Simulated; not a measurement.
Runs of the program on AlRh. It takes space group Pm-3m (No. 221, cubic). Conventional cell: a = 2.977 Å, b = 2.977 Å, c = 2.977 Å, α = 90.00°, β = 90.00°, γ = 90.00°. Rh (site symmetry m-3m) has 8 Al at 2.58 Å as nearest neighbours. Al (site symmetry m-3m) has 8 Rh at 2.58 Å as nearest neighbours. The cell comes from a database or a generator and needn't be the stable form of this composition.

```csv
task,level,potentials or basis,cutoff (eV),basis error allowed,pressure (GPa)
band structure,PBEsol,all-electron PAW datasets made for the crystal,280,-,-1.2
band structure,LDA,"all-electron LAPW, scalar-relativistic",246,0.001 eV/atom,-6.2
band structure,PBEsol,"all-electron LAPW, inner shells corrected to Dirac's equation",246,0.001 eV/atom,-1.2
band structure,PBEsol,"all-electron LAPW, non-relativistic",246,0.001 eV/atom,(a)
```

Alike in all rows: no spin polarisation; cell as given; k mesh 9 × 9 × 9; smearing fermi-dirac 0.05 eV.

Q: Fill in the values left out.

A: (a) 3.6.

Caveats: relativity is left out, which matters for the heavier elements (some runs).

Not every run made on this cell is shown here.

Wall times with 2 atoms in the input: LDA band structure, 8.2 s on one thread of Arm Neoverse V2; PBEsol band structure (3 runs), 21 to 26 s each on one thread of Intel Xeon at 2.5 GHz (Skylake/Cascade Lake). Each time covers all that its run computed. The hosts were shared with other jobs. The program was a development build.
